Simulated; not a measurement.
**Is this Ta3Sn structure a true minimum?**

It was relaxed at this level from a cell as deposited in COD.

Method: DFT PBE, scalar-relativistic, plane waves, PAW. Cutoff 420 eV; k points 8×8×8 on the computed 8-atom cell (Γ-centred); Gaussian smearing, width 0.10 eV; no spin polarisation.

The cell below (8 atoms, space group Pm-3n (No. 223)) is relaxed within its symmetry.

```
Ta Sn
1.0
     5.32023    0.00000    0.00000
     0.00000    5.32023    0.00000
     0.00000    0.00000    5.32023
Ta Sn
6 2
Direct
  0.25000 0.00000 0.50000
  0.50000 0.75000 0.00000
  0.75000 0.00000 0.50000
  0.50000 0.25000 0.00000
  0.00000 0.50000 0.75000
  0.00000 0.50000 0.25000
  0.00000 0.00000 0.00000
  0.50000 0.50000 0.50000
```

For the test it was strained at random (σ = 1.5 % a component), the atoms were moved at random (σ = 0.15 Å), and all was relaxed again on a coarse 4×4×4 mesh (in the run’s order of axes) with 0.20 eV smearing, with no symmetry imposed.

These runs have no spin–orbit coupling, which can matter for Ta.

Question: Is the structure stable against such a distortion?

Answer: It returns, within 1 meV/atom of the unmoved cell on that mesh and with the same symmetry when read at 0.1 Å (Cccm at 0.01 Å, so small strains and shifts remain). So it is stable against the distortions that fit this cell and that this random move excites. Modes that don't fit the cell aren't tested.

Wall-clock times with 8 atoms in the input, where recorded: PBE single point, 2.4 s; PBE cell relaxation (2 runs), 17 to 83 s each. They ran on one thread of AMD EPYC 9R45 (Zen 5). Launch command: `dft run input.yaml --threads 1 --pin off --max-ram 2560MiB --backend cpu --events-out ev --progress --plain --runs-dir out`. Each time covers all that its run computed. The hosts were shared, so the times are rough. The program was a development build.
